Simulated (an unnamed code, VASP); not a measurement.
# TiCo3 in VASP and in the unnamed code

INCAR

```
  PREC = Accurate
  ENCUT = 520
  EDIFF = 1E-7
  ISMEAR = -1
  SIGMA = 0.05
  LREAL = F
  LASPH = T
  NELM = 100
  ALGO = Normal
  ISIF = 2
  LWAVE = F
  LCHARG = F
  ISPIN = 2
  MAGMOM = 2 2 2 1
  LORBIT = 11
  LMAXMIX = 4
  GGA = PE
  NBANDS = 32
```

Contents of KPOINTS:

```
regular mesh
0
Gamma
  8 8 8
```

The input POSCAR:

```
TiCo3
1.0
    3.5227373270      0.0000000000      0.0000000000
    0.0000000000      3.5227373270      0.0000000000
    0.0000000000      0.0000000000      3.5227373270
Co Ti
3 1
Direct
    0.5000000000      0.5000000000      0.0000000000
    0.5000000000      0.0000000000      0.5000000000
    0.0000000000      0.5000000000      0.5000000000
    0.0000000000      0.0000000000      0.0000000000
```

Contents of input.yaml:

```yaml
crystal:
  lattice:
    - [3.522737327, 0.0, 0.0]
    - [0.0, 3.522737327, 0.0]
    - [0.0, 0.0, 3.522737327]
  atoms:
    - { symbol: Co, position: [0.5, 0.5, 0.0], spin: 2.0 }
    - { symbol: Co, position: [0.5, 0.0, 0.5], spin: 2.0 }
    - { symbol: Co, position: [0.0, 0.5, 0.5], spin: 2.0 }
    - { symbol: Ti, position: [0.0, 0.0, 0.0], spin: 1.0 }
hamiltonian:
  xc: pbe
  pseudopotentials: { kind: paw }
magnetization:
  spin_polarized: true
kpoints:
  mp_grid: { grid: [8, 8, 8] }
scf:
  occupations: { method: fermi_dirac, width: 0.05 }
output:
  forces: true
  stress: true
  eigenvalues: true
  write_density: true
  write_potential: true
  elf: true
  volumetric_format: npy
```

Change from the starting cell: volume scaled by 0.96.

Alike in both runs: task single point; functional PBE; k mesh 8 × 8 × 8; occupations fermi-dirac, width 0.05 eV; collinear spin, ferromagnetic start.

```csv
,VASP,unnamed code
version,VASP 6.6.1,unnamed code
potentials or method,"VASP PAW PBE potentials, release 64 (Co, Ti_sv)",unnamed-code PAW
plane-wave cutoff (eV),520,420
valence electrons in the cell,39,63
```

The unnamed code gave:

- gap on the k mesh at the Fermi level (eV): none
- pressure (GPa): 10.9
- net moment per atom (μB): 0.13
- size of the moment on the site where the two differ most (μB): 0.21

Problem. What did VASP give for the same quantities?

Solution. gap on the k mesh at the Fermi level (eV): none; pressure (GPa): 10.1; net moment per atom (μB): 0.12; size of the moment on the site where the two differ most (μB): 0.20.

Site moments also hang on the region over which each program counts them. A gap of «none» marks a metal or a gap that the smearing closes. The two sets of potentials don't hold the same shells in valence.

Caveats: the starting moments weren't kept (unnamed code).

Time and hardware:

|  | VASP | unnamed code |
| --- | --- | --- |
| wall time | not given | 9.2 s |
| run on | 1 core | 2 threads |
| processor | Intel Xeon 6975P-C (Granite Rapids) | Arm Neoverse V2 |
| launch command | `mpirun -np 1 vasp_std > vasp.out` | `dft run input.yaml --threads 2 --pin off --max-ram 5120MiB --backend cpu --events-out ev --progress --plain --runs-dir out` |

Each run was timed once on a shared host, so it is rough. A run may also have computed things that aren't shown. The unnamed code was a development build.
